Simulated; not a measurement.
# Sn-119 Mössbauer parameters in Sn₂ClF₃

Cell: an entry of the Crystallography Open Database (COD), its atoms then relaxed with PBE in this cell.

```cif
data_structure
_symmetry_space_group_name_H-M 'P 1'
_symmetry_Int_Tables_number 1
_cell_length_a 7.8800
_cell_length_b 7.8800
_cell_length_c 7.8800
_cell_angle_alpha 90.000
_cell_angle_beta 90.000
_cell_angle_gamma 90.000
_cell_volume 489.30
loop_
_atom_site_label
_atom_site_type_symbol
_atom_site_fract_x
_atom_site_fract_y
_atom_site_fract_z
_atom_site_occupancy
Sn1 Sn 0.60420 0.60393 0.60396 1
Sn2 Sn 0.89580 0.39607 0.10396 1
Sn3 Sn 0.10420 0.89607 0.39604 1
Sn4 Sn 0.39580 0.10393 0.89604 1
Sn5 Sn 0.92895 0.92906 0.92916 1
Sn6 Sn 0.57105 0.07094 0.42916 1
Sn7 Sn 0.42895 0.57094 0.07084 1
Sn8 Sn 0.07105 0.42906 0.57084 1
Cl9 Cl 0.25993 0.25990 0.26030 1
Cl10 Cl 0.24007 0.74010 0.76030 1
Cl11 Cl 0.75993 0.24010 0.73970 1
Cl12 Cl 0.74007 0.75990 0.23970 1
F13 F 0.12066 0.86918 0.12454 1
F14 F 0.37934 0.13082 0.62454 1
F15 F 0.62066 0.63082 0.87546 1
F16 F 0.87934 0.36918 0.37546 1
F17 F 0.86878 0.12457 0.12061 1
F18 F 0.63122 0.87543 0.62061 1
F19 F 0.36878 0.37543 0.87939 1
F20 F 0.13122 0.62457 0.37939 1
F21 F 0.12439 0.12077 0.86901 1
F22 F 0.37561 0.87923 0.36901 1
F23 F 0.62439 0.37923 0.13099 1
F24 F 0.87561 0.62077 0.63099 1
```

Sites (sets of like atoms) are named by element and the number of their first atom in this list.

All values are calculated (DFT, PBE, plane waves and PAW, scalar-relativistic, 420 eV cutoff, Γ-centred 3×3×3 k-points, Fermi–Dirac smearing 0.02 eV), not measured.

Isomer shifts (against SnO₂) follow from the electron density at the nucleus, δ = α(ρ − ρ₀), with α = 0.099 mm s⁻¹ a₀³ and ρ₀ = 183191.44 a₀⁻³ from a line fitted to 8 measured compounds at this level of theory (rms miss 0.12 mm/s). ΔE_Q = ½eQV_zz(1 + η²/3)^½ with Q = -0.132 b for the 23.9 keV state.

(1) Give the isomer shift and quadrupole splitting of each Sn site.

## Answers

(1) 

| site | atoms | first shell | ρ − ρ₀ (a₀⁻³) | δ (mm/s) | ΔE_Q (mm/s) | η |
| --- | --- | --- | --- | --- | --- | --- |
| Sn1 | 1, 2, 3, 4 | 3 F at 2.15 Å; also 3 Cl at 3.30 Å | 36.2 | 3.57 | 1.56 | 0.00 |
| Sn5 | 5, 6, 7, 8 | 3 F at 2.21 Å, 3 Cl at 3.16 Å | 39.0 | 3.86 | 1.16 | 0.00 |

The shifts of Sn1, Sn5 are typical of Sn(II), and the large splitting points to a stereochemically active lone pair.

Without spin–orbit coupling (the program notes it for Sn) the gradients can shift by some per cent, and by up to a factor of two, as the program warns. Shifts outside the range of the fitted compounds (-0.5 to 3.2 mm/s for Sn) are extrapolations.

The run behind this (24 atoms in its input) took 2.3 min (wall time) on 4 threads of Arm Neoverse N1. Command: `dft run input.yaml --threads 4 --pin off --max-ram 8192MiB --backend cpu --events-out ev --progress --plain --runs-dir out`. The host was shared, and the program was a development build.
